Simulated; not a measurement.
**Compressing OsO2**

These are results of DFT PBE, scalar-relativistic, plane waves, PAW, not measurements. Settings: 420 eV cutoff, 8×8×12 k-mesh, Gaussian smearing of 0.10 eV, no spin polarisation.

Reference structure (relaxed):

```
CELL_PARAMETERS angstrom
4.50882 0.00000 0.00000
0.00000 4.50882 0.00000
0.00000 0.00000 3.20556
ATOMIC_POSITIONS crystal
Os 0.00000 0.00000 0.00000
Os 0.50000 0.50000 0.50000
O 0.30819 0.30819 0.00000
O 0.19181 0.80819 0.50000
O 0.80819 0.19181 0.50000
O 0.69181 0.69181 0.00000
```

Cell and atoms are relaxed at each pressure within the symmetry of the start, at zero temperature, so transitions that lower the symmetry aren't seen. The k-mesh given is that at zero pressure and may differ at others. a, b and c are the lengths of the cell vectors above.

Spin–orbit coupling is left out, which can shift energies with elements as heavy as these.

| P (GPa) | V (Å³/atom) | V/V0 | a (Å) | b (Å) | c (Å) |
| --- | --- | --- | --- | --- | --- |
| -3 | 10.98 | 1.011 | 4.530 | 4.530 | 3.211 |
| 0 | 10.86 | 1.000 | 4.509 | 4.509 | 3.206 |
| 3 | 10.75 | 0.989 | 4.489 | 4.489 | 3.200 |
| 8 | 10.57 | 0.973 | 4.458 | 4.458 | 3.191 |
| 15 | 10.34 | 0.952 | 4.418 | 4.418 | 3.180 |
| 30 | 9.93 | 0.915 | 4.343 | 4.343 | 3.160 |
| 60 | 9.31 | 0.857 | 4.224 | 4.224 | 3.130 |

Problem. What bulk modulus and pressure derivative fit these points?

Solution. A third-order Birch–Murnaghan fit gives B0 = 276 GPa and B0' = 4.4.

Problem. Which cell vector or vectors give way most up to 60 GPa?

Solution. a and b: the changes are a -6.3 %, b -6.3 %, c -2.4 %.

Timing: 7 of the runs behind this (inputs of 6 atoms) took 59 to 78 s of wall time each (median 65 s), on one thread of Arm Neoverse V2 (where recorded). Of these: PBE cell relaxation, 65 s. Some hosts were shared, so the times are rough. The program was a development build.
